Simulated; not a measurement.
CrCuSe2 (R3m); U = 3 eV on Cr d and Cu d.

```
Cr Cu Se
1.0
     1.83800    1.06117    6.45667
    -1.83800    1.06117    6.45667
     0.00000   -2.12234    6.45667
Cr Cu Se
1 1 2
Direct
  0.00000 0.00000 0.00000
  0.14400 0.14400 0.14400
  0.26100 0.26100 0.26100
  0.73900 0.73900 0.73900
```

Geometry: a structure as deposited in COD; nothing is relaxed.

Settings: LDA, 8×8×8 k mesh, Fermi–Dirac smearing of 0.05 eV. PAW means the program on its default frozen-core files. Site moments are integrated in spheres about the atoms. Start moments (μB): Cr1 3. DFT+U (Dudarev's form): U = 3.0 eV on Cr d, U = 3.0 eV on Cu d.

The self-consistent cycle went as follows.

```json
{"iteration": "1", "Harris–Foulkes energy less the last (meV)": "-539.028", "density residual (eV)": "1.2e+01", "M (μB)": "3.1480", "∫|m| (μB)": "4.0051"}
{"iteration": "2", "Harris–Foulkes energy less the last (meV)": "8.388", "density residual (eV)": "1.2e+00", "M (μB)": "3.0158", "∫|m| (μB)": "4.0164"}
{"iteration": "3", "Harris–Foulkes energy less the last (meV)": "-40.707", "density residual (eV)": "9.8e-01", "M (μB)": "3.0184", "∫|m| (μB)": "4.1027"}
{"iteration": "4", "Harris–Foulkes energy less the last (meV)": "62.298", "density residual (eV)": "1.9e-01", "M (μB)": "3.0164", "∫|m| (μB)": "4.1044"}
{"iteration": "5", "Harris–Foulkes energy less the last (meV)": "51.343", "density residual (eV)": "4.3e-02", "M (μB)": "3.0124", "∫|m| (μB)": "4.0707"}
{"iteration": "6", "Harris–Foulkes energy less the last (meV)": "26.280", "density residual (eV)": "3.5e-02", "M (μB)": "3.0115", "∫|m| (μB)": "4.0453"}
{"iteration": "7", "Harris–Foulkes energy less the last (meV)": "-3.118", "density residual (eV)": "3.1e-02", "M (μB)": "3.0164", "∫|m| (μB)": "4.0002"}
{"iteration": "8", "Harris–Foulkes energy less the last (meV)": "-0.194", "density residual (eV)": "4.2e-03", "M (μB)": "3.0126", "∫|m| (μB)": "3.9718"}
{"iteration": "9", "Harris–Foulkes energy less the last (meV)": "-1.211", "density residual (eV)": "6.6e-03", "M (μB)": "3.0135", "∫|m| (μB)": "3.9543"}
{"iteration": "10", "Harris–Foulkes energy less the last (meV)": "-0.142", "density residual (eV)": "8.9e-04", "M (μB)": "3.0131", "∫|m| (μB)": "3.9468"}
{"iteration": "11", "Harris–Foulkes energy less the last (meV)": "-0.011", "density residual (eV)": "1.2e-04", "M (μB)": "3.0130", "∫|m| (μB)": "3.9385"}
{"iteration": "12", "Harris–Foulkes energy less the last (meV)": "-0.001", "density residual (eV)": "2.5e-05", "M (μB)": "3.0131", "∫|m| (μB)": "3.9389"}
{"iteration": "13", "Harris–Foulkes energy less the last (meV)": "-0.002", "density residual (eV)": "1.1e-05", "M (μB)": "3.0131", "∫|m| (μB)": "3.9402"}
{"iteration": "14", "Harris–Foulkes energy less the last (meV)": "0.000", "density residual (eV)": "3.5e-06", "M (μB)": "3.0131", "∫|m| (μB)": "3.9408"}
{"iteration": "15", "Harris–Foulkes energy less the last (meV)": "0.000", "density residual (eV)": "7.6e-08", "M (μB)": "3.0131", "∫|m| (μB)": "3.9410"}
```

Site moments (μB): Cr1 3.10, Cu2 -0.04, Se3 -0.15, Se4 -0.11. Cell moment 3.01 μB.

The PAW files were made with PBE; the program remakes their cores once for the run's functional and then keeps them frozen. These are results for the start and cell typed. The real compound can order otherwise, in a larger cell, or not at all, since semilocal functionals without spin fluctuations often overstate magnetism; near a collapse of the moment, mesh and smearing move it by tens of per cent.

The run behind this (4 atoms in its input) took 39 s on 2 threads of Arm Neoverse V1, with a peak memory of 0.64 GiB. Launch command: `dft run input.yaml --threads 2 --pin off --max-ram 6144MiB --backend cpu --events-out ev --progress --plain --runs-dir out`. The host was shared, and the program was a development build.
